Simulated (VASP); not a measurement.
# GaP (F-43m) in VASP: notebook

Runs on GaP. Level: PBE. Tasks: single point.

Program: VASP 6.6.1. These are calculated values, not measurements. Logs are shortened: lines on timing, memory, paths and dates and some standing lists are left out, and cuts for length are marked.

## 1. The structure

Symmetry: F-43m, No. 216, cubic system. The conventional cell has a = 5.451 Å, b = 5.451 Å, c = 5.451 Å, α = 90.00°, β = 90.00°, γ = 90.00°. Ga (site symmetry -43m) is surrounded by 4 P at 2.36 Å. Around P (site symmetry -43m) lie 4 Ga at 2.36 Å.

## 2. Single point, PBE

Input file INCAR:

```
  PREC = Accurate
  ENCUT = 800
  EDIFF = 1E-7
  ISMEAR = 0
  SIGMA = 0.05
  LREAL = Auto
  LASPH = T
  NELM = 100
  ALGO = Normal
  ISIF = 2
  LWAVE = F
  LCHARG = F
  GGA = PE
  ADDGRID = F
```

Input file KPOINTS:

```
regular mesh
0
Gamma
  7 7 7
```

Input file POSCAR:

```
GaP
1.0
    0.0000000000      2.7252500000      2.7252500000
    2.7252500000      0.0000000000      2.7252500000
    2.7252500000      2.7252500000      0.0000000000
Ga P
1 1
Direct
    0.0000000000      0.0000000000      0.0000000000
    0.7500000000      0.7500000000      0.7500000000
```

Potentials or basis: VASP PAW PBE potentials, release 64 (Ga_h, P_h).

Started as:

```
$ cat potpaw_PBE.64/Ga_h/POTCAR potpaw_PBE.64/P_h/POTCAR > POTCAR
$ mpirun -np 1 vasp_std > vasp.out
```

OUTCAR:

```text
PREC = Accurate
   ENCUT = 800
   EDIFF = 1E-7
   ISMEAR = 0
   LREAL = Auto
   LASPH = T
   NELM = 100
   ISIF = 2
   GGA = PE

 Found     20 irreducible k-points:

 Following reciprocal coordinates:
            Coordinates               Weight
  0.000000  0.000000  0.000000      1.000000
  0.142857  0.000000  0.000000      8.000000
  0.285714  0.000000  0.000000      8.000000
  0.428571  0.000000  0.000000      8.000000
  0.142857  0.142857  0.000000      6.000000
  0.285714  0.142857  0.000000     24.000000
   k-points           NKPTS =     20   k-points in BZ     NKDIM =     20   number of bands    NBANDS=     13
   number of dos      NEDOS =    301   number of ions     NIONS =      2
   total plane-waves  NPLWV =  46656
   dimension x,y,z NGX =    36 NGY =   36 NGZ =   36
   dimension x,y,z NGXF=    72 NGYF=   72 NGZF=   72
   ions per type =               1   1
   NGX,Y,Z   is equivalent  to a cutoff of  15.53, 15.53, 15.53 a.u.
   NGXF,Y,Z  is equivalent  to a cutoff of  31.06, 31.06, 31.06 a.u.
 SYSTEM =  unknown system
   PREC   = accura    normal or accurate (medium, high low for compatibility)
   ISTART =      0    job   : 0-new  1-cont  2-samecut
   ICHARG =      2    charge: 1-file 2-atom 10-const
   ISPIN  =      1    spin polarized calculation?
   LNONCOLLINEAR =      F non collinear calculations
   LSORBIT =      F    spin-orbit coupling
   LASPH  =      T    aspherical Exc in radial PAW
   ENCUT  =  800.0 eV  58.80 Ry    7.67 a.u.   8.89  8.89  8.89*2*pi/ulx,y,z
   NELM   =    100;   NELMIN=  2; NELMDL= -5     # of ELM steps
   EDIFF  = 0.1E-06   stopping-criterion for ELM
   LREAL  =      T    real-space projection
   EDIFFG = 0.1E-05   stopping-criterion for IOM
   NSW    =      0    number of steps for IOM
   IBRION =     -1    ionic relax: 0-MD 1-quasi-New 2-CG
   NFREE  =      0    steps in history (QN), initial steepest desc. (CG)
   ISIF   =      2    stress and relaxation
   ISYM   =      2    0-nonsym 1-usesym 2-fastsym
   POTIM  = 0.5000    time-step for ionic-motion
   TEBEG  =    0.0;   TEEND  =   0.0 temperature during run
   PSTRESS=    0.0 pullay stress
   NELECT =      18.0000    total number of electrons
   NUPDOWN=      -1.0000    fix difference up-down
   EMIN   =  10.00;   EMAX   =-10.00  energy-range for DOS
   EFERMI =   0.00;   METHOD = LEGACY
   ISMEAR =     0;   SIGMA  =   0.05  broadening in eV -4-tet -1-fermi 0-gaus
   EFERMI_NEDOS =   21; number of points for ismear=-14 and -15
   IALGO  =     38    algorithm
   IMIX   =      4    mixing-type and parameters
     AMIX     =   0.40;   BMIX     =  1.00
     AMIX_MAG =   1.60;   BMIX_MAG =  1.00
  volume/ion in A,a.u.               =      20.24       136.59
  Fermi-wavevector in a.u.,A,eV,Ry     =   1.249538  2.361284 21.243377  1.561344
  Thomas-Fermi vector in A             =   2.383574
   LORBIT       =      0    0 simple, 1 ext, 2 COOP (PROOUT), +10 PAW based schemes
   GGA     = PE    functional components
   LHFCALC =     F    Hartree Fock is set to
   AEXX    =    0.0000 exact exchange contribution
   IVDW    =     0    specifies the selected vdW correction
   LEPSILON=     F    determine dielectric tensor
   LRPA    =     F    only Hartree local field effects (RPA)
 non-spin polarized calculation
 Gauss-broadening in eV      SIGMA  =   0.05
  energy-cutoff  :      800.00
  volume of cell :       40.48
 maximum number of plane-waves:      2102
   NGX = 17   NGY = 17   NGZ = 17

 number of electron      18.0000006 magnetization

 Free energy of the ion-electron system (eV)
  ---------------------------------------------------
  ext. energy  EPLUGINS =         0.00000000
  ---------------------------------------------------
  free energy    TOTEN  =        -9.11325881 eV

  energy without entropy =       -9.11325881  energy(sigma->0) =       -9.11325881

 E-fermi :   5.8265     XC(G=0):  -9.8237

 val. band max:        5.6083172258   @ k =   0.0000   0.0000   0.0000
 cond. band min:       7.1992955359   @ k =   0.4286   0.4286   0.0000
 fundamental gap:      1.5909783101
 Fermi energy:         5.8265259706

 k-point     1 :       0.0000    0.0000    0.0000
  band No.  band energies     occupation
      1      -8.9199      2.00000
      2      -8.9199      2.00000
      3      -8.9199      2.00000
      4      -8.8208      2.00000
      5      -8.8208      2.00000
      6      -6.8881      2.00000
      7       5.6083      2.00000
      8       5.6083      2.00000
      9       5.6083      2.00000
     10       7.4353      0.00000
     11       9.4934      0.00000
     12       9.4934      0.00000
     13       9.4934      0.00000

 k-point     2 :       0.1429    0.0000    0.0000
  band No.  band energies     occupation
      1      -8.9378      2.00000
      2      -8.9139      2.00000
      3      -8.9139      2.00000
      4      -8.8207      2.00000
      5      -8.8207      2.00000
      6      -6.6244      2.00000
      7       3.6560      2.00000
      8       5.3195      2.00000
      9       5.3195      2.00000
     10       8.0587      0.00000
     11       9.9284      0.00000
     12       9.9284      0.00000
     13      10.2996      0.00000

 k-point     3 :       0.2857    0.0000    0.0000
  band No.  band energies     occupation
      1      -8.9735      2.00000
      2      -8.9024      2.00000
      3      -8.9024      2.00000
      4      -8.8186      2.00000
      5      -8.8186      2.00000
      6      -5.8938      2.00000
      7       1.1341      2.00000
      8       4.8315      2.00000
      9       4.8315      2.00000
     10       7.6468      0.00000
     11      10.4070      0.00000
     12      10.4070      0.00000
     13      12.5260      0.00000

 k-point     4 :       0.4286    0.0000    0.0000
  band No.  band energies     occupation
      1      -8.9992      2.00000
      2      -8.8959      2.00000
      3      -8.8959      2.00000
      4      -8.8141      2.00000
      5      -8.8141      2.00000
      6      -5.0048      2.00000
      7      -0.7189      2.00000
      8       4.5286      2.00000
      9       4.5286      2.00000
     10       7.3237      0.00000
     11      10.3524      0.00000
     12      10.3524      0.00000
     13      13.8462      0.00000

 k-point     5 :       0.1429    0.1429    0.0000
  band No.  band energies     occupation
      1      -8.9488      2.00000
      2      -8.9081      2.00000
      3      -8.9081      2.00000
      4      -8.8262      2.00000
      5      -8.8166      2.00000
      6      -6.5369      2.00000
      7       3.7584      2.00000
      8       4.8100      2.00000
      9       4.8100      2.00000
     10       8.5355      0.00000
     11       9.2263      0.00000
     12      10.6783      0.00000
     13      10.6783      0.00000

 k-point     6 :       0.2857    0.1429    0.0000
  band No.  band energies     occupation
      1      -8.9765      2.00000
      2      -8.8982      2.00000
      3      -8.8956      2.00000
      4      -8.8297      2.00000
      5      -8.8129      2.00000
      6      -5.9585      2.00000
      7       1.8139      2.00000
      8       4.2181      2.00000
      9       4.2792      2.00000
     10       8.4962      0.00000
     11       9.6769      0.00000
     12      11.3568      0.00000
     13      11.4609      0.00000

 [... further k-points ...]
[... 5 lines left out ...]
  --------------------------------------------------------------------------------------
  -------------------------------------------------------------------------------------
  Total        0.6175416      0.6175416      0.6175416      0.0000000      0.0000000      0.0000000
  in kB       24.4414958     24.4414958     24.4414958      0.0000000      0.0000000      0.0000000
  external PRESSURE =      24.4414958 kB  Pullay stress =       0.0000000 kB

 VOLUME and BASIS-vectors are now :
 -----------------------------------------------------------------------------
  energy-cutoff  :      800.00
  volume of cell :       40.48
      direct lattice vectors                 reciprocal lattice vectors
     0.000000000  2.725250000  2.725250000    -0.183469406  0.183469406  0.183469406
     2.725250000  0.000000000  2.725250000     0.183469406 -0.183469406  0.183469406
     2.725250000  2.725250000  0.000000000     0.183469406  0.183469406 -0.183469406

 POSITION                                       TOTAL-FORCE (eV/Angst)
 -----------------------------------------------------------------------------------
      0.00000      0.00000      0.00000        -0.000000     -0.000000     -0.000000
      4.08788      4.08788      4.08788         0.000000      0.000000      0.000000
 -----------------------------------------------------------------------------------
    total drift:                               -0.000000     -0.000000     -0.000001

  FREE ENERGIE OF THE ION-ELECTRON SYSTEM (eV)
  ---------------------------------------------------
  free  energy   TOTEN  =        -9.1132588105 eV

  energy  without entropy=       -9.1132588105  energy(sigma->0) =       -9.11325881
```

stdout:

```text
POSCAR found type information on POSCAR GaP
 POSCAR found :  2 types and       2 ions
 scaLAPACK will be used
 -----------------------------------------------------------------------------
|                                                                             |
|                                                                             |
|     You have a (more or less) 'small supercell' and for smaller cells       |
|     it is recommended to use the reciprocal-space projection scheme!        |
|     The real-space optimization is not efficient for small cells and it     |
|     is also less accurate ...                                               |
|     Therefore, set LREAL=.FALSE. in the INCAR file.                         |
|                                                                             |
 -----------------------------------------------------------------------------

 LDA part: xc-table for (Slater+PW92), standard interpolation
 POSCAR, INCAR and KPOINTS ok, starting setup
 FFT: planning ... GRIDC
 FFT: planning ... GRID_SOFT
 FFT: planning ... GRID
 WAVECAR not read
 entering main loop
```

Run time: 16 s. Hardware: 1 thread of Intel Xeon Platinum 8488C (Sapphire Rapids), shared host; peak memory 0.2 GiB.

The run converged, but some of its settings lie outside the range that counts as converged, so its numbers aren't taken as properties of the crystal.

Results:

| Item | Value |
| --- | --- |
| Free energy | -9.1133 eV |
| Pressure | 2.4 GPa |
| Band gap on the k mesh | 1.59 eV, indirect (least direct gap 1.83 eV) |

Caveat: an odd mesh through Γ misses points on the zone boundary, where band edges often lie.

## 3. Single point, PBE

INCAR is that of step 2.

KPOINTS is that of step 2.

Input file POSCAR:

```
GaP
1.0
    0.0000000000      2.7252500000      2.7252500000
    2.7252500000      0.0000000000      2.7252500000
    2.7252500000      2.7252500000      0.0000000000
Ga P
1 1
Direct
    0.0157400000      0.0045280000      0.0066030000
    0.7279940000      0.7735060000      0.7539700000
```

Potentials or basis: VASP PAW PBE potentials, release 64 (Ga_h, P_h).

Started as:

```
$ cat potpaw_PBE.64/Ga_h/POTCAR potpaw_PBE.64/P_h/POTCAR > POTCAR
$ mpirun -np 1 vasp_std > vasp.out
```

Wall time 1.7 min (1 thread of Intel Xeon Platinum 8488C (Sapphire Rapids), shared host); peak memory 0.26 GiB.

The run converged, but some of its settings lie outside the range that counts as converged, so its numbers aren't taken as properties of the crystal.

Results:

```
Free energy            : -9.0209 eV
Pressure               : 3.2 GPa
Largest force          : 1.501 eV/Å
Band gap on the k mesh : 1.15 eV, indirect (least direct gap 1.52 eV)
```

Caveat: an odd mesh through Γ misses points on the zone boundary, where band edges often lie.
